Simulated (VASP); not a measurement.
# AlP (R3m) in VASP: notebook

One crystal, AlP, is run at these levels: r2SCAN; tasks: single point.

Everything below comes from runs of VASP 6.6.1. Logs are shortened: lines on timing, memory, paths and dates and some standing lists are left out, and cuts for length are marked.

**1. The structure**

It takes space group R3m (No. 160, trigonal). Conventional cell: a = 3.854 Å, b = 3.854 Å, c = 9.548 Å, α = 90.00°, β = 90.00°, γ = 120.00°. Al (site symmetry 3m) is surrounded by 4 P at 2.36 to 2.39 Å. Around P (site symmetry 3m) lie 4 Al at 2.36 to 2.39 Å.

**2. Single point, r2SCAN**

POSCAR reads:

```
AlP
1.0
    3.8540855109      0.0000000000      0.0000000000
   -1.9270427554      3.3377359608      0.0000000000
    1.9270427554     -1.1125786536      3.1825492674
Al P
1 1
Direct
    0.0000000000      0.0000000000      0.0000000000
    0.7500000000      0.2500000000      0.7500000000
```

INCAR.step1 reads:

```
PREC = Accurate ; ENCUT = 520
ISMEAR = 0 ; SIGMA = 0.02
LREAL = F ; LASPH = T
NELM = 100 ; NBANDS = 11
GGA = PE ; ALGO = Normal
EDIFF = 1E-4 ; LWAVE = T
LCHARG = F ; ISYM = 0
```

INCAR.step2 reads:

```
PREC = Accurate ; ENCUT = 520
EDIFF = 1E-6 ; ISMEAR = 0
SIGMA = 0.02 ; LREAL = F
LASPH = T ; NELM = 100
ALGO = Normal ; ISIF = 2
LWAVE = F ; LCHARG = F
METAGGA = R2SCAN ; LMIXTAU = T
NBANDS = 11 ; ISTART = 1
ISYM = 0
```

KPOINTS reads:

```
regular mesh
0
Gamma
  9 9 8
```

Potentials or basis: VASP PAW PBE potentials, release 64 (Al, P).

On the command line:

```sh
> cat potpaw_PBE.64/Al/POTCAR potpaw_PBE.64/P/POTCAR > POTCAR
> cp INCAR.step1 INCAR
> mpirun -np 1 vasp_std > vasp.out
> cp INCAR.step2 INCAR
> mpirun -np 1 vasp_std > vasp.out
```

OUTCAR:

```text
PREC = Accurate
   ENCUT = 520
   EDIFF = 1E-6
   ISMEAR = 0
   LREAL = F
   LASPH = T
   NELM = 100
   ISIF = 2
   METAGGA = R2SCAN
   ISTART = 1
   ISYM = 0

 ion  position               nearest neighbor table
   1  0.000  0.000  0.000-   2 2.36   2 2.36   2 2.36   2 2.39
   2  0.750  0.250  0.750-   1 2.36   1 2.36   1 2.36   1 2.39

IMPORTANT INFORMATION: All symmetrisations will be switched off!
NOSYMM: (Re-)initialisation of all symmetry stuff for point group C_1.

----------------------------------------------------------------------------------------

                                     Primitive cell

  volume of cell :      40.9401

  direct lattice vectors                    reciprocal lattice vectors
     3.854085511  0.000000000  0.000000000     0.259464923  0.149802143 -0.104737839
    -1.927042755  3.337735961  0.000000000     0.000000000  0.299604286  0.104737839
     1.927042755 -1.112578654  3.182549267     0.000000000  0.000000000  0.314213518

  length of vectors
     3.854085511  3.854085511  3.883290471     0.317384220  0.317384220  0.314213518

  position of ions in fractional coordinates (direct lattice)
     0.000000000  0.000000000  0.000000000
     0.750000000  0.250000000  0.750000000

  ion indices of the primitive-cell ions
   primitive index   ion index
                 1           1
                 2           2

----------------------------------------------------------------------------------------

 KPOINTS: regular mesh

Automatic generation of k-mesh.
 Grid dimensions read from file:
 generate k-points for:    9    9    8

 Generating k-lattice:

  Cartesian coordinates                     Fractional coordinates (reciprocal lattice)
     0.028829436  0.016644683 -0.011637538     0.111111111 -0.000000000  0.000000000
     0.000000000  0.033289365  0.011637538     0.000000000  0.111111111  0.000000000
     0.000000000  0.000000000  0.039276690     0.000000000  0.000000000  0.125000000

  Length of vectors
     0.035264913  0.035264913  0.039276690

  Shift w.r.t. Gamma in fractional coordinates (k-lattice)
     0.000000000  0.000000000  0.000000000

 -----------------------------------------------------------------------------
|                                                                             |
|           W    W    AA    RRRRR   N    N  II  N    N   GGGG   !!!           |
|           W    W   A  A   R    R  NN   N  II  NN   N  G    G  !!!           |
|           W    W  A    A  R    R  N N  N  II  N N  N  G       !!!           |
|           W WW W  AAAAAA  RRRRR   N  N N  II  N  N N  G  GGG   !            |
|           WW  WW  A    A  R   R   N   NN  II  N   NN  G    G                |
|           W    W  A    A  R    R  N    N  II  N    N   GGGG   !!!           |
|                                                                             |
|     Your reciprocal lattice and k-lattice belong to different lattice       |
|     classes:                                                                |
|                                                                             |
|        The reciprocal lattice is rhombohedral (trigonal),                   |
|        whereas your k-lattice is base-centered monoclinic.                  |
|                                                                             |
|     Results are often still useful ...                                      |
|                                                                             |
 -----------------------------------------------------------------------------

 WARNING: IBZKPT: internal override: KBLOWUP is changed to .FALSE.
      ... skipping the blow-up phase ...

 Subroutine IBZKPT returns following result:
 ===========================================

 Found    325 irreducible k-points:

 Following reciprocal coordinates:
            Coordinates               Weight
  0.000000  0.000000  0.000000      1.000000
  0.111111  0.000000  0.000000      2.000000
  0.222222  0.000000  0.000000      2.000000
  0.333333  0.000000  0.000000      2.000000
  0.444444  0.000000  0.000000      2.000000
  0.000000  0.111111  0.000000      2.000000
[... 16 lines left out ...]
 -0.111111  0.222222 -0.000000      2.000000
  0.000000  0.333333  0.000000      2.000000
 [... further k-points ...]
   k-points           NKPTS =    325   k-points in BZ     NKDIM =    325   number of bands    NBANDS=     11
   number of dos      NEDOS =    301   number of ions     NIONS =      2
   total plane-waves  NPLWV =  27000
   dimension x,y,z NGX =    30 NGY =   30 NGZ =   30
   dimension x,y,z NGXF=    60 NGYF=   60 NGZF=   60
   ions per type =               1   1
   NGX,Y,Z   is equivalent  to a cutoff of  12.94, 12.94, 12.84 a.u.
   NGXF,Y,Z  is equivalent  to a cutoff of  25.88, 25.88, 25.69 a.u.
 SYSTEM =  unknown system
   PREC   = accura    normal or accurate (medium, high low for compatibility)
   ISTART =      1    job   : 0-new  1-cont  2-samecut
   ICHARG =      0    charge: 1-file 2-atom 10-const
   ISPIN  =      1    spin polarized calculation?
   LNONCOLLINEAR =      F non collinear calculations
   LSORBIT =      F    spin-orbit coupling
   LASPH  =      T    aspherical Exc in radial PAW
   ENCUT  =  520.0 eV  38.22 Ry    6.18 a.u.   7.17  7.17  7.22*2*pi/ulx,y,z
   NELM   =    100;   NELMIN=  2; NELMDL=  0     # of ELM steps
   EDIFF  = 0.1E-05   stopping-criterion for ELM
   LREAL  =      F    real-space projection
   EDIFFG = 0.1E-04   stopping-criterion for IOM
   NSW    =      0    number of steps for IOM
   IBRION =     -1    ionic relax: 0-MD 1-quasi-New 2-CG
   NFREE  =      0    steps in history (QN), initial steepest desc. (CG)
   ISIF   =      2    stress and relaxation
   ISYM   =      0    0-nonsym 1-usesym 2-fastsym
   POTIM  = 0.5000    time-step for ionic-motion
   TEBEG  =    0.0;   TEEND  =   0.0 temperature during run
   PSTRESS=    0.0 pullay stress
   NELECT =       8.0000    total number of electrons
   NUPDOWN=      -1.0000    fix difference up-down
   EMIN   =  10.00;   EMAX   =-10.00  energy-range for DOS
   EFERMI =   0.00;   METHOD = LEGACY
   ISMEAR =     0;   SIGMA  =   0.02  broadening in eV -4-tet -1-fermi 0-gaus
   EFERMI_NEDOS =   21; number of points for ismear=-14 and -15
   IALGO  =     38    algorithm
   IMIX   =      4    mixing-type and parameters
     AMIX     =   0.40;   BMIX     =  1.00
     AMIX_MAG =   1.60;   BMIX_MAG =  1.00
  volume/ion in A,a.u.               =      20.47       138.14
  Fermi-wavevector in a.u.,A,eV,Ry     =   0.949997  1.795233 12.279168  0.902493
  Thomas-Fermi vector in A             =   2.078332
   LORBIT       =      0    0 simple, 1 ext, 2 COOP (PROOUT), +10 PAW based schemes
   METAGGA = R2SCAN    functional components
   LHFCALC =     F    Hartree Fock is set to
   AEXX    =    0.0000 exact exchange contribution
   IVDW    =     0    specifies the selected vdW correction
   LEPSILON=     F    determine dielectric tensor
   LRPA    =     F    only Hartree local field effects (RPA)
 non-spin polarized calculation
 Gauss-broadening in eV      SIGMA  =   0.02
  energy-cutoff  :      520.00
  volume of cell :       40.94
 maximum number of plane-waves:      1117
 NGX is ok and might be reduce to    30
   NGX = 15   NGY = 15   NGZ = 15

 number of electron       7.9999999 magnetization

 Free energy of the ion-electron system (eV)
  ---------------------------------------------------
  ext. energy  EPLUGINS =         0.00000000
  ---------------------------------------------------
  free energy    TOTEN  =       -17.20801476 eV

  energy without entropy =      -17.20801476  energy(sigma->0) =      -17.20801476

 E-fermi :   4.5170     XC(G=0):  -9.6070

 val. band max:        4.3670339217   @ k =   0.0000   0.0000   0.0000
 cond. band min:       6.3524430421   @ k =  -0.4444   0.4444   0.0000
 fundamental gap:      1.9854091204
 Fermi energy:         4.5169837819

 k-point     1 :       0.0000    0.0000    0.0000
  band No.  band energies     occupation
      1      -7.6024      2.00000
      2       4.3203      2.00000
      3       4.3670      2.00000
      4       4.3670      2.00000
      5       8.2819      0.00000
      6       9.2287      0.00000
      7       9.3737      0.00000
      8       9.3737      0.00000
      9      13.6565      0.00000
     10      13.6566      0.00000
     11      15.5065      0.00000

 k-point     2 :       0.1111    0.0000    0.0000
  band No.  band energies     occupation
      1      -7.4598      2.00000
      2       3.3634      2.00000
      3       4.2036      2.00000
      4       4.2402      2.00000
      5       8.5867      0.00000
      6       9.4852      0.00000
      7       9.6213      0.00000
      8       9.8290      0.00000
      9      13.2233      0.00000
     10      13.2491      0.00000
     11      16.0639      0.00000

 k-point     3 :       0.2222    0.0000    0.0000
  band No.  band energies     occupation
      1      -7.0522      2.00000
      2       1.5920      2.00000
      3       3.9415      2.00000
      4       3.9668      2.00000
      5       8.2578      0.00000
      6       9.8333      0.00000
      7       9.9728      0.00000
      8      11.5028      0.00000
      9      12.9990      0.00000
     10      13.0729      0.00000
     11      15.6302      0.00000
[... 267 lines left out ...]
 k-point    23 :      -0.1111    0.2222   -0.0000
  band No.  band energies     occupation
      1      -7.0940      2.00000
      2       2.0999      2.00000
      3       3.5939      2.00000
      4       3.7401      2.00000
      5       8.5842      0.00000
      6       9.5901      0.00000
      7      10.5010      0.00000
      8      10.6716      0.00000
      9      12.4673      0.00000
     10      13.9654      0.00000
     11      16.7547      0.00000

 k-point    24 :       0.0000    0.3333    0.0000
  band No.  band energies     occupation
      1      -6.4640      2.00000
      2      -0.0555      2.00000
      3       3.6992      2.00000
      4       3.7126      2.00000
      5       7.8676      0.00000
      6       9.7426      0.00000
      7       9.8668      0.00000
      8      12.9452      0.00000
      9      13.9692      0.00000
     10      14.0946      0.00000
     11      15.4619      0.00000

 [... further k-points ...]

------------------------ aborting loop because EDIFF is reached ----------------------------------------

  FORCE on cell =-STRESS in cart. coord.  units (eV):
  Direction    XX          YY          ZZ          XY          YZ          ZX
  --------------------------------------------------------------------------------------
  -------------------------------------------------------------------------------------
  Total        0.1960685      0.1960855     -0.3313077      0.0000146     -0.0006626      0.0011477
  in kB        7.6730840      7.6737505    -12.9656311      0.0005732     -0.0259294      0.0449131
  external PRESSURE =       0.7937345 kB  Pullay stress =       0.0000000 kB

 VOLUME and BASIS-vectors are now :
 -----------------------------------------------------------------------------
  energy-cutoff  :      520.00
  volume of cell :       40.94
      direct lattice vectors                 reciprocal lattice vectors
     3.854085511  0.000000000  0.000000000     0.259464923  0.149802143 -0.104737839
    -1.927042755  3.337735961  0.000000000     0.000000000  0.299604286  0.104737839
     1.927042755 -1.112578654  3.182549267     0.000000000  0.000000000  0.314213518

 POSITION                                       TOTAL-FORCE (eV/Angst)
 -----------------------------------------------------------------------------------
      0.00000      0.00000      0.00000         0.000006     -0.000004      0.101544
      3.85409      0.00000      2.38691        -0.000006      0.000004     -0.101544
 -----------------------------------------------------------------------------------
    total drift:                               -0.000002      0.000001     -0.000573

  FREE ENERGIE OF THE ION-ELECTRON SYSTEM (eV)
  ---------------------------------------------------
  free  energy   TOTEN  =       -17.2080147618 eV

  energy  without entropy=      -17.2080147618  energy(sigma->0) =      -17.20801476
```

Run time: 5.3 min. Hardware: 1 thread of Intel Xeon Platinum 8559C (Emerald Rapids), shared host; peak memory 0.27 GiB.

Results:

| Quantity | Value |
| --- | --- |
| Free energy | -17.2080 eV |
| Pressure | 0.1 GPa |
| Largest force | 0.102 eV/Å |
| Band gap on the k mesh | 1.99 eV, indirect (least direct gap 3.91 eV) |

Forces in eV/Å, atoms in the order of the input:
```
Al   0.000  0.000  0.102
P    0.000  0.000 -0.102
```

Caveat: the PAW data sets were made with another functional, which shifts forces and pressure a little; an odd mesh through Γ misses points on the zone boundary, where band edges often lie.

**3. Single point, r2SCAN (band edges of the strained film's bulk)**

POSCAR reads:

```
AlP
1.0
    3.8540855059      0.0000000028      0.0001954653
   -1.9270427505      3.3377359580     -0.0001954653
    1.9272041595     -1.1126718403      3.1716732197
Al P
1 1
Direct
   -0.0003780142      0.0003780142      0.0011217655
    0.7503780142      0.2496219858      0.7488782345
```

INCAR.step1 reads:

```
SYSTEM = AlP
PREC = Accurate
ENCUT = 520
ISMEAR = 0
SIGMA = 0.02
LREAL = .False.
LASPH = .True.
NELM = 100
NBANDS = 11
GGA = PE
ALGO = Normal
EDIFF = 1E-4
LWAVE = .True.
LCHARG = .False.
```

INCAR.step2 reads:

```
SYSTEM = AlP
PREC = Accurate
ENCUT = 520
EDIFF = 1E-7
ISMEAR = 0
SIGMA = 0.02
LREAL = .False.
LASPH = .True.
NELM = 100
ALGO = Normal
ISIF = 2
LWAVE = .False.
LCHARG = .False.
METAGGA = R2SCAN
LMIXTAU = .True.
NBANDS = 11
ISTART = 1
```

KPOINTS reads:

```
regular mesh
0
Gamma
  9 9 8
  0 0 0
```

Potentials or basis: VASP PAW PBE potentials, release 64 (Al, P).

On the command line:

```sh
> cat potpaw_PBE.64/Al/POTCAR potpaw_PBE.64/P/POTCAR > POTCAR
> cp INCAR.step1 INCAR
> mpirun -np 1 vasp_std > vasp.out
> cp INCAR.step2 INCAR
> mpirun -np 1 vasp_std > vasp.out
```

Run time: 2.3 min. Hardware: 1 thread of Intel Xeon 6975P-C (Granite Rapids), shared host; peak memory 0.22 GiB.

Results (log left out):

```
Free energy            : -17.2091 eV
Pressure               : 0.4 GPa
Band gap on the k mesh : 1.97 eV, indirect (least direct gap 3.95 eV)
```

Stress tensor (GPa, compression positive):
```
 0.74  0.00  0.00
 0.00  0.74  0.00
 0.00  0.00 -0.33
```

Levels at points of the mesh, in eV from the valence-band top:
```tsv
k point	band 1	band 2	band 3	band 4	band 5	band 6	band 7	band 8	band 9
(0.00, 0.00, 0.00)	-12.00	-0.07	0.00	0.00	3.95	4.89	4.98	4.98	9.28
(0.00, 0.00, 0.50)	-10.29	-5.70	-0.77	-0.77	3.37	5.24	5.24	8.96	12.09
```

Caveat: the PAW data sets were made with another functional, which shifts forces and pressure a little; an odd mesh through Γ misses points on the zone boundary, where band edges often lie.
